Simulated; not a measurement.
Relaxed bulk Na₄HgP₂:

Space group R-3m:H (No. 166). a = 4.973 Å, b = 4.973 Å, c = 25.384 Å, α = 90.00°, β = 90.00°, γ = 120.00°
```tsv
atom	site	symmetry	x	y	z
Na	6c	3m	0.3333	0.6667	0.8738
Na	6c	3m	0.6667	0.3333	0.7357
Hg	3a	-3m	0.0000	0.0000	0.0000
P	6c	3m	0.3333	0.6667	0.7604
```

Miller indices refer to the conventional cell of R-3m (No. 166), a = 4.973 Å, b = 4.973 Å, c = 25.384 Å, α = 90.00°, β = 90.00°, γ = 120.00°. The bulk's gap is 0.92 eV.

The (001) slab of 14 planes, 14.9 Å thick with 15 Å of vacuum as cut; outer planes Na (top) and Na (bottom).

All numbers below come from DFT PBEsol, scalar-relativistic, plane waves, PAW. Settings: cutoff 420 eV, Γ-centred mesh 6×6×1 on the computed 14-atom cell, Gaussian smearing of 0.05 eV; no spin polarisation. A dipole correction removes the field between periodic images along c.

With the atoms at the bulk's places:

```json
{"Surface energy (mean of both faces)": "0.22 J/m²", "Gap of the slab on the mesh": "0.99 eV"}
```

(1) What changes when all atoms relax within this surface cell and its symmetry?

Spin-orbit coupling is left out, which matters for the bands of heavy elements.

Answers

(1) The energy falls by 0.015 J/m² a face, and the largest move is 0.15 Å.

* Surface energy (mean of both faces): 0.21 J/m²
* Gap of the slab on the mesh: 1.03 eV

```tsv
plane (bottom to top)	atoms	spacing to next, bulk (Å)	relaxed (Å)	change (%)
1	Na	0.826	0.655	-20.7
2	P	0.625	0.730	+16.7
3	Na	1.753	1.659	-5.4
4	Hg	1.753	1.768	+0.8
5	Na	0.625	0.615	-1.6
6	P	0.826	0.833	+0.9
7	Na	2.053	2.046	-0.3
8	Na	0.826	0.833	+0.9
9	P	0.625	0.615	-1.6
10	Na	1.753	1.768	+0.8
11	Hg	1.753	1.659	-5.4
12	Na	0.625	0.730	+16.7
13	P	0.826	0.655	-20.7
14	Na
```

Wall times, where recorded: PBEsol single point (2 runs, 7 to 14 atoms), 41 to 43 s each; PBEsol cell relaxation (7 atoms), 46 s; PBEsol relaxation (14 atoms), 2 min. They ran on one thread (processor not recorded). The times give a sense of scale, and aren't a controlled comparison. The program was a development build.
